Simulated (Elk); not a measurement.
# Doping ScCu through the nuclear charge of Sc

In a virtual crystal each site holds one averaged atom with a fractional nuclear charge, a model of a random alloy or of doping without local disorder.

The cell is held:

```
cell (Å)
  3.2560 0.0000 0.0000
  0.0000 3.2560 0.0000
  0.0000 0.0000 3.2560
atom  nuclear charge  fractional position
  1  21.00  0.5000 0.5000 0.5000
  2  29.00  0.0000 0.0000 0.0000
```

The cell is entry 1523972 of the Crystallography Open Database, unrelaxed.

Level of theory: DFT with PBE, scalar-relativistic, in Elk 11.2.3 (with local patches); a Γ-centred 10×10×10 k mesh, Fermi–Dirac smearing of 0.054 eV, R·Kmax = 7.5, lmax = 8, sphere radii Sc 2.53, Cu 2.53 bohr, no spin polarisation. all-electron APW+lo with Dirac cores.

Elk's basis wasn't converged run by run.

Atom 1 changes charge, and the electrons follow. A fractional atom takes the basis of the next heavier element. The Cu 3s level counts as depth below the Fermi level (valence top where gapped). N(EF) comes from the interpolated density of states, gaps from the mesh and a band path.

```csv
charges,gap (eV),"N(EF), interpolated DOS (states/eV/atom)","sphere electrons − Z, atom 1",interstitial electrons,Cu 3s (eV)
20.70 (Ca–Sc),0.00,0.65,-1.631,2.103,113.00
20.95 (Ca–Sc),0.00,0.69,-1.666,2.149,112.97
21.00 (Sc),0.00,0.72,-1.671,2.156,?
host + -0.05 e on a uniform background,0.00,0.71,?,2.137,112.94
```

Q: Fill in "Cu 3s (eV)" for the row "21.00 (Sc)".

A: 112.96.

Q: Give the missing entry: row "host + -0.05 e on a uniform background", column "sphere electrons − Z, atom 1".

A: -1.688.

Q: Test the rigid-band picture on the row 20.95 (Ca–Sc).

A: It removes 0.05 electrons a cell. With a mean N(EF) of 1.41 states/eV a cell, rigid bands would move the Fermi level by -0.04 eV. The Cu 3s level deepens by +0.01 eV. The two needn't agree, since the added charge also shifts the potential at the watched atom.

Cost: 4 timed runs behind this (inputs of 2 atoms) needed 32 to 33 s of wall time each, on one thread of Arm Neoverse N1. Launch command: `OMP_NUM_THREADS=1 elk`. The machines were shared, so the times are rough.
